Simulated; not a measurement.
Predict the output of the script below (the DFT code, driven from Python).

`convert_hf2fe3si.py`
```python
"""Write the input file for Hf2Fe3Si without running it."""

from dataclasses import dataclass

import dft


@dataclass
class RunConfig:
    xc: str = "PBEsol"
    vdw: str = "d3bjatm"
    kmesh: tuple[int, ...] = (5, 5, 3)
    filling: str = "methfessel_paxton"
    sigma: float = 0.1


opts = RunConfig()


def main() -> None:
    crystal = (
        dft.Lattice.from_parameters(4.92807, 4.92807, 8.036702, alpha=90, beta=90, gamma=120)
        .space_group(194)
        .atom("Hf", (1 / 3, 2 / 3, 0.43619))
        .atom("Fe", (0.830209, 0.169791, 0.25))
        .atom("Si", (0.0, 0.0, 0.5))
        .moments(Fe=3.5)
    )

    calc = crystal.calculation()
    calc = calc.functional(opts.xc, dispersion=opts.vdw).pseudopotentials("paw")
    calc = calc.kpoints(*opts.kmesh)
    calc = calc.occupations(opts.filling, width=opts.sigma).spin("collinear")
    calc = calc.phonons("fd", supercell=2, temperatures=(0, 800, 100))
    text = calc.to_yaml()
    print(text)
    print("sections:", sorted(calc.input().to_dict()))


if __name__ == "__main__":
    main()
```

Running `python convert_hf2fe3si.py` prints:
```text
crystal:
  lattice:
    a: 4.92807
    b: 4.92807
    c: 8.036702
    alpha: 90.0
    beta: 90.0
    gamma: 120.0
  space_group: 194
  atoms:
    - { symbol: Hf, position: [0.3333333333333333, 0.6666666666666666, 0.43619] }
    - { symbol: Fe, position: [0.830209, 0.169791, 0.25] }
    - { symbol: Si, position: [0.0, 0.0, 0.5] }
kpoints:
  mp_grid:
    grid: [5, 5, 3]
hamiltonian:
  xc: pbesol
  dispersion: d3bjatm
  pseudopotentials:
    kind: paw
magnetization:
  spin_polarized: true
  per_species:
    Fe: 3.5
scf:
  occupations:
    method: methfessel_paxton
    width: 0.1
phonons:
  method: fd
  supercell: [2, 2, 2]
  temperatures:
    t_min: 0.0
    t_max: 800.0
    t_step: 100.0

sections: ['crystal', 'hamiltonian', 'kpoints', 'magnetization', 'phonons', 'scf']
```

The input is only written out: it wasn't run, and its settings aren't tested. The structure comes from a database and needn't be a stable phase.

Cost: the run behind this (12 atoms in its input) took 0.4 s of wall time on one thread of Arm Neoverse V1. The host was shared, so the time is rough. The program was a development build.
